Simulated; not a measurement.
Below is a relaxed structure of PtS. It was relaxed at this level from a Materials Project cell.

The calculation used an electronic-structure code, DFT PBE, scalar-relativistic, plane waves, PAW. Cutoff 420 eV, Γ-centred mesh, Gaussian smearing, no spin polarisation.

```yaml
crystal:
  lattice:
    - [3.53158, 0.00000, 0.00000]
    - [0.00000, 3.53158, 0.00000]
    - [0.00000, 0.00000, 6.11225]
  atoms:
    - { symbol: Pt, position: [0.50000, 0.00000, 0.50000] }
    - { symbol: Pt, position: [0.00000, 0.50000, 0.00000] }
    - { symbol: S, position: [0.00000, 0.00000, 0.75000] }
    - { symbol: S, position: [0.00000, 0.00000, 0.25000] }
```

Formation energies are uncorrected and refer to the elements' standard structures at the same level.

Question: Find its symmetry and describe it.

Answer: P4_2/mmc (No. 131). Conventional cell: a = 3.532 Å, c = 6.112 Å. Pt is surrounded by 4 S at 2.34 Å; S is surrounded by 4 Pt at 2.34 Å.

Question: What is its formation energy per atom?

Answer: −0.436 eV/atom. It lies below the elements, which doesn't yet make it stable against other compounds or structures.

Question: Is it a metal?

Answer: No, the gap on the 10×10×6 mesh is 0.42 eV.

The last run used a 10×10×6 mesh (in the run's order of axes) for its 4-atom cell and Gaussian smearing of 0.02 eV. These runs have no spin–orbit coupling, which can matter for Pt. Kohn–Sham gaps at this level usually fall short of measured ones. The reference form of S is held partly by dispersion forces, which this level lacks. A later test with randomly moved atoms came back to the same energy, though modes that don't fit the test's cell weren't probed.

Wall-clock times with 4 atoms in the input, where recorded: PBE single point, 2.6 s; PBE cell relaxation, 34 s. They ran on one thread of Arm Neoverse V2. Launch command: `dft run input.yaml --threads 1 --pin off --max-ram 2560MiB --backend cpu --events-out ev --progress --plain --runs-dir out`. Each time covers all that its run computed. The hosts were shared, and the program was a development build.
